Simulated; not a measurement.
CrCuSe2 (R3m): majority and minority states

The geometry is a structure as deposited in COD, held fixed and not relaxed.

Functional, mesh and filling: LDA, 8×8×8 k mesh, Fermi–Dirac smearing of 0.05 eV. LAPW is all-electron LAPW. Site moments are integrated in spheres about the atoms.

The input and its command:

```yaml
crystal:
  lattice:
    - [1.838, 1.0611697948, 6.4566666667]
    - [-1.838, 1.0611697948, 6.4566666667]
    - [0.0, -2.1223395895, 6.4566666667]
  atoms:
    - { symbol: Cr, position: [0.0, 0.0, 0.0], spin: 2.8 }
    - { symbol: Cu, position: [0.144, 0.144, 0.144] }
    - { symbol: Se, position: [0.261, 0.261, 0.261] }
    - { symbol: Se, position: [0.739, 0.739, 0.739] }
magnetization:
  spin_polarized: true
kpoints:
  mp_grid: { grid: [8, 8, 8] }
scf:
  occupations: { method: fermi_dirac, width: 0.05 }
  lower_state_search: "off"
hamiltonian:
  xc: lda
  pseudopotentials: { kind: all_electron, lapw: { basis_error: 0.001 } }
output:
  forces: true
  stress: true
  eigenvalues: false
  populations: true
  dos: { projected: true, de: 0.1, e_range: [-8, 5] }
```

Command: `dft run input.yaml --threads 2 --pin off --max-ram 6144MiB --backend cpu --events-out ev --progress --plain --runs-dir out`

Q: Give the density of states by spin, smoothed by a Gaussian of 0.15 eV.

A: 
```tsv
E − E_F (eV)	majority (states/eV/cell)	minority (states/eV/cell)
-7.00	0.01	0.00
-6.60	0.43	0.08
-6.20	1.22	0.85
-5.80	0.79	1.19
-5.40	1.32	0.54
-5.00	1.37	1.88
-4.60	1.17	1.19
-4.20	2.81	1.32
-3.80	2.42	3.53
-3.40	1.73	1.90
-3.00	1.70	1.36
-2.60	3.91	3.19
-2.20	4.72	4.49
-1.80	3.23	2.29
-1.40	2.14	2.45
-1.00	3.12	0.97
-0.60	1.94	0.35
-0.20	0.95	0.06
0.20	0.48	0.34
0.60	1.32	1.41
1.00	1.68	1.24
1.40	1.27	3.34
1.80	0.28	1.89
2.20	0.01	1.84
2.60	0.10	1.88
3.00	0.32	0.41
3.40	0.64	0.32
3.80	0.88	0.68
4.20	1.12	0.98
```
Site moments (μB): Cr1 2.76, Cu2 0.00, Se3 -0.07, Se4 -0.02. Cell moment 2.99 μB.

Löwdin populations of d and f shells (filled inner shells left out):

```
 shell    up  down
Cr1 3d  3.99  0.94
Cu2 3d  4.90  4.90
```

The runs typed with the search for lower states off end where their start leads. None of this fixes the real material's magnetic order: only patterns that fit the cell were computed, at zero temperature, with a functional that can overstate moments.

Timing: the run behind this (4 atoms in its input) took 3.6 min of wall time on 2 threads of Arm Neoverse V2, with a peak memory of 1.1 GiB. The host was shared, so the time is rough. The program was a development build.
